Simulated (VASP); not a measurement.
# Find the fault: SiO₂, refit of a machine-learned force field

SiO₂, P4_12_12 (no. 92), 24 atoms in the cell. PBEsol, machine-learned force field (refit); PAW potentials Si, O (PBE set).

The run ends normally, but its results are wrong: force error on test frames 226.5 in place of 22.84 meV/Å.

The input:

INCAR.step1:
```
SYSTEM = SiO2
ML_LMLFF = .True.       
ML_MODE  = refit        
LWAVE    = .False.        ! write WAVECAR
LCHARG   = .False.        ! write CHGCAR
ML_W1    = 0.1          
ML_RCUT2 = 2.6          
ML_NHYP  = 4            
ML_MRB1  = 12           
ML_LMAX2 = 3            
ML_IWEIGHT= 3            
ML_RCUT1 = 2.6           
```

INCAR.step2:
```
SYSTEM = SiO2
ML_LMLFF = .True.       
ML_MODE  = run          
LWAVE    = .False.        ! write WAVECAR
LCHARG   = .False.        ! write CHGCAR
IBRION   = 11             ! ionic algorithm
ISIF     = 2              ! what is computed and relaxed
NSW      = 14             ! ionic steps
ISYM     = 0            
ML_IERR  = 1            
ML_OUTPUT_MODE= 1             
```

INCAR.step3:
```
SYSTEM = SiO2
ML_LMLFF = .True.       
ML_MODE  = run          
LWAVE    = .False.        ! write WAVECAR
LCHARG   = .False.        ! write CHGCAR
IBRION   = 0              ! ionic algorithm
NSW      = 300            ! ionic steps
POTIM    = 1.5            ! step
TEBEG    = 900          
TEEND    = 900          
ISYM     = 0            
MDALGO   = 3            
LANGEVIN_GAMMA= 10 10        
ISIF     = 2              ! what is computed and relaxed
RANDOM_SEED= 475703 0 0   
ML_OUTBLOCK= 10           
NBLOCK   = 300          
ML_IERR  = 50            
```

KPOINTS:
```
k-points
0
Gamma
  1 1 1
```

POSCAR.step1:
```
SiO2
1.0
    4.9820000000      4.9820000000      0.0000000000
   -4.9820000000      4.9820000000      0.0000000000
    0.0000000000      0.0000000000      6.9630000000
Si O
8 16
Direct
    0.5000000000      0.7010300000      0.7500000000
    0.0000000000      0.2010300000      0.7500000000
    0.7010300000      0.0000000000      0.5000000000
    0.2010300000      0.5000000000      0.5000000000
    0.5000000000      0.2989700000      0.2500000000
    0.0000000000      0.7989700000      0.2500000000
    0.2989700000      0.0000000000      0.0000000000
    0.7989700000      0.5000000000      0.0000000000
    0.1716800000      0.0682100000      0.8218700000
    0.6716800000      0.5682100000      0.8218700000
    0.4317900000      0.1716800000      0.0718700000
    0.9317900000      0.6716800000      0.0718700000
    0.8283200000      0.9317900000      0.3218700000
    0.3283200000      0.4317900000      0.3218700000
    0.5682100000      0.8283200000      0.5718700000
    0.0682100000      0.3283200000      0.5718700000
    0.4317900000      0.8283200000      0.9281300000
    0.9317900000      0.3283200000      0.9281300000
    0.8283200000      0.0682100000      0.6781300000
    0.3283200000      0.5682100000      0.6781300000
    0.5682100000      0.1716800000      0.4281300000
    0.0682100000      0.6716800000      0.4281300000
    0.1716800000      0.9317900000      0.1781300000
    0.6716800000      0.4317900000      0.1781300000
```

POSCAR.step2:
```
SiO2
1.0
    5.081700000000      5.081700000000      0.000000000000
   -5.081700000000      5.081700000000      0.000000000000
    0.000000000000      0.000000000000      7.102344000000
Si O
8 16
Direct
    0.487445200000      0.616428460000      0.736930920000
    0.002440630000      0.120677470000      0.820308440000
    0.741753520000     -0.105208960000      0.543460110000
    0.185771420000      0.368886430000      0.482881700000
    0.499392600000      0.143512090000      0.273498580000
   -0.033576840000      0.656173910000      0.253504510000
    0.283175810000     -0.133089230000      0.038727070000
    0.747794560000      0.398773940000      0.016011480000
    0.153928350000      0.006173560000      0.929707130000
    0.649829570000      0.465792970000      0.809190460000
    0.413702310000     -0.036024810000      0.183656760000
    0.796286510000      0.587980870000      0.120258580000
    0.890819830000      0.798176390000      0.407373970000
    0.303965440000      0.262294810000      0.328110630000
    0.569136380000      0.751311090000      0.570784300000
    0.104105500000      0.192869410000      0.615169340000
    0.413974170000      0.750463780000      0.897704360000
    0.940172700000      0.291060730000      0.957736300000
    0.856087800000     -0.029386460000      0.733645170000
    0.316107030000      0.490751280000      0.635674120000
    0.648733400000      0.075607470000      0.424107120000
    0.015919030000      0.477850530000      0.384271050000
    0.162063560000      0.708380550000      0.153697600000
    0.583265720000      0.281753920000      0.114205460000
```

POSCAR.step3:
```
SiO2
1.0
   10.163399565374     10.163399565374      0.000000000000
  -10.163399565374     10.163399565374      0.000000000000
    0.000000000000      0.000000000000     21.307030662494
Si O
96 192
Direct
    0.250000000000      0.350520000000      0.250000000000
    0.250000000000      0.350520000000      0.583330000000
    0.250000000000      0.350520000000      0.916670000000
    0.250000000000      0.850520000000      0.250000000000
    0.250000000000      0.850520000000      0.583330000000
    0.250000000000      0.850520000000      0.916670000000
    0.750000000000      0.350520000000      0.250000000000
    0.750000000000      0.350520000000      0.583330000000
    0.750000000000      0.350520000000      0.916670000000
    0.750000000000      0.850520000000      0.250000000000
    0.750000000000      0.850520000000      0.583330000000
    0.750000000000      0.850520000000      0.916670000000
    0.000000000000      0.100520000000      0.250000000000
    0.000000000000      0.100520000000      0.583330000000
    0.000000000000      0.100520000000      0.916670000000
    0.000000000000      0.600520000000      0.250000000000
    0.000000000000      0.600520000000      0.583330000000
    0.000000000000      0.600520000000      0.916670000000
    0.500000000000      0.100520000000      0.250000000000
    0.500000000000      0.100520000000      0.583330000000
    0.500000000000      0.100520000000      0.916670000000
    0.500000000000      0.600520000000      0.250000000000
    0.500000000000      0.600520000000      0.583330000000
    0.500000000000      0.600520000000      0.916670000000
    0.350520000000      0.000000000000      0.166670000000
    0.350520000000      0.000000000000      0.500000000000
    0.350520000000      0.000000000000      0.833330000000
    0.350520000000      0.500000000000      0.166670000000
    0.350520000000      0.500000000000      0.500000000000
    0.350520000000      0.500000000000      0.833330000000
    0.850520000000      0.000000000000      0.166670000000
    0.850520000000      0.000000000000      0.500000000000
    0.850520000000      0.000000000000      0.833330000000
    0.850520000000      0.500000000000      0.166670000000
    0.850520000000      0.500000000000      0.500000000000
    0.850520000000      0.500000000000      0.833330000000
    0.100520000000      0.250000000000      0.166670000000
    0.100520000000      0.250000000000      0.500000000000
    0.100520000000      0.250000000000      0.833330000000
    0.100520000000      0.750000000000      0.166670000000
    0.100520000000      0.750000000000      0.500000000000
    0.100520000000      0.750000000000      0.833330000000
    0.600520000000      0.250000000000      0.166670000000
    0.600520000000      0.250000000000      0.500000000000
    0.600520000000      0.250000000000      0.833330000000
    0.600520000000      0.750000000000      0.166670000000
    0.600520000000      0.750000000000      0.500000000000
    0.600520000000      0.750000000000      0.833330000000
    0.250000000000      0.149480000000      0.083330000000
    0.250000000000      0.149480000000      0.416670000000
    0.250000000000      0.149480000000      0.750000000000
    0.250000000000      0.649480000000      0.083330000000
    0.250000000000      0.649480000000      0.416670000000
    0.250000000000      0.649480000000      0.750000000000
    0.750000000000      0.149480000000      0.083330000000
    0.750000000000      0.149480000000      0.416670000000
    0.750000000000      0.149480000000      0.750000000000
    0.750000000000      0.649480000000      0.083330000000
    0.750000000000      0.649480000000      0.416670000000
    0.750000000000      0.649480000000      0.750000000000
    0.000000000000      0.399480000000      0.083330000000
[... 180 lines left out ...]
    0.284100000000      0.085840000000      0.476040000000
    0.284100000000      0.085840000000      0.809380000000
    0.284100000000      0.585840000000      0.142710000000
    0.284100000000      0.585840000000      0.476040000000
    0.284100000000      0.585840000000      0.809380000000
    0.784100000000      0.085840000000      0.142710000000
    0.784100000000      0.085840000000      0.476040000000
    0.784100000000      0.085840000000      0.809380000000
    0.784100000000      0.585840000000      0.142710000000
    0.784100000000      0.585840000000      0.476040000000
    0.784100000000      0.585840000000      0.809380000000
    0.034110000000      0.335840000000      0.142710000000
    0.034110000000      0.335840000000      0.476040000000
    0.034110000000      0.335840000000      0.809380000000
    0.034110000000      0.835840000000      0.142710000000
    0.034110000000      0.835840000000      0.476040000000
    0.034110000000      0.835840000000      0.809380000000
    0.534110000000      0.335840000000      0.142710000000
    0.534110000000      0.335840000000      0.476040000000
    0.534110000000      0.335840000000      0.809380000000
    0.534110000000      0.835840000000      0.142710000000
    0.534110000000      0.835840000000      0.476040000000
    0.534110000000      0.835840000000      0.809380000000
    0.085840000000      0.465900000000      0.059380000000
    0.085840000000      0.465900000000      0.392710000000
    0.085840000000      0.465900000000      0.726040000000
    0.085840000000      0.965900000000      0.059380000000
    0.085840000000      0.965900000000      0.392710000000
    0.085840000000      0.965900000000      0.726040000000
    0.585840000000      0.465900000000      0.059380000000
    0.585840000000      0.465900000000      0.392710000000
    0.585840000000      0.465900000000      0.726040000000
    0.585840000000      0.965900000000      0.059380000000
    0.585840000000      0.965900000000      0.392710000000
    0.585840000000      0.965900000000      0.726040000000
    0.335840000000      0.215900000000      0.059380000000
    0.335840000000      0.215900000000      0.392710000000
    0.335840000000      0.215900000000      0.726040000000
    0.335840000000      0.715900000000      0.059380000000
    0.335840000000      0.715900000000      0.392710000000
    0.335840000000      0.715900000000      0.726040000000
    0.835840000000      0.215900000000      0.059380000000
    0.835840000000      0.215900000000      0.392710000000
    0.835840000000      0.215900000000      0.726040000000
    0.835840000000      0.715900000000      0.059380000000
    0.835840000000      0.715900000000      0.392710000000
    0.835840000000      0.715900000000      0.726040000000
```

1 further input file isn't shown.

Commands (each step's output is kept before the next begins):
```
cat potpaw_PBE.64/Si/POTCAR potpaw_PBE.64/O/POTCAR > POTCAR
cp ../ML_AB.train ML_AB
cp INCAR.step1 INCAR
cp POSCAR.step1 POSCAR
mpirun -np 8 vasp_gam > vasp.out
cp ML_FFN ML_FF
# POSCAR.test: 13 further structures after the one in POSCAR, taken evenly from XDATCAR of a force-field run
cp INCAR.step2 INCAR
cp POSCAR.step2 POSCAR
mpirun -np 8 vasp_gam < POSCAR.test > vasp.out
cp INCAR.step3 INCAR
cp POSCAR.step3 POSCAR
mpirun -np 8 vasp_gam > vasp.out
```

## Answer

Cause: cutoffs shorter than the bonds' second shell.

Changes that mend it:
```
(step 1)
- ML_RCUT2 = 2.6
- ML_RCUT1 = 2.6
+ ML_RCUT2 = 5.0
```

The working inputs serve as the yardstick here. Their own meshes and cutoffs needn't be converged.

Cost: 3 timed runs behind this (inputs of 24 atoms) needed 3.6 s to 6.3 min of wall time each, on 8 MPI ranks of AMD EPYC 9R45 (Zen 5). For example: PBEsol relaxation, 6.3 min. The hosts were shared with other jobs, which can slow a run.
